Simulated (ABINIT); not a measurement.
Runs of ABINIT 10.8.3 (patched build) on CsH. It takes space group Fm-3m (No. 225, cubic). Conventional cell: a = 6.376 Å, b = 6.376 Å, c = 6.376 Å, α = 90.00°, β = 90.00°, γ = 90.00°. Cs (site symmetry m-3m) has 6 H at 3.19 Å as nearest neighbours. H (site symmetry m-3m) has 6 Cs at 3.19 Å as nearest neighbours. 

```csv
task,level,potentials or basis,cell,k mesh,cutoff (eV),smearing,stop of the response cycle (tolvrs),acoustic sum rule (asr),cutoff of the screening (Ha),bands in the sums,wave-function cutoff in the screening (Ha),mesh quality,gap on the mesh (eV),pressure (GPa)
single point,PBEsol,PseudoDojo NC SR PBEsol v0.4 stringent,as given,5 × 5 × 5,871,fermi-dirac 0.05 eV,-,-,-,-,-,not flagged,2.64,-0.6
phonons,LDA,PseudoDojo NC SR LDA v0.4.1 standard,as given,"4 × 4 × 4, with 4 shifts",762,fixed,1e-10,2,-,-,-,not flagged,-,-1.3
relaxation of cell and atoms,LDA,PseudoDojo NC SR LDA v0.4.1 standard,relaxed,5 × 5 × 5,1007,fermi-dirac 0.05 eV,-,-,-,-,-,not flagged,2.34,0.0
single point,PBEsol,PseudoDojo NC SR PBEsol v0.4.1 standard,as given,5 × 5 × 5,980,fermi-dirac 0.05 eV,-,-,-,-,-,not flagged,2.64,-0.5
single point,LDA,PseudoDojo NC SR LDA v0.4.1 standard,as given,5 × 5 × 5,762,fermi-dirac 0.05 eV,-,-,-,-,-,not flagged,(a),-1.3
```

Alike in all rows: no spin polarisation.

Task: Fill in the values left out.

Result: (a) 2.48.

Caveats: spin-orbit coupling is left out, which moves the levels of the heavy elements (some runs); an odd mesh through Γ misses points on the zone boundary, where band edges often lie (some runs).

A k mesh can miss the band edges, and the runs leave out spin-orbit coupling on Cs.

Not every run made on this cell is shown here.

Wall time of the runs: LDA single point (2 atoms), 10 s; PBEsol single point (2 runs, 2 atoms), 11 to 13 s each; LDA cell relaxation (2 atoms), 70 s; LDA phonon run, 6.5 min. They ran on one thread of Arm Neoverse V2 or Intel Xeon 6975P-C (Granite Rapids). The times give a sense of scale, and aren't a controlled comparison. The hosts were shared with other jobs, which can slow a run.
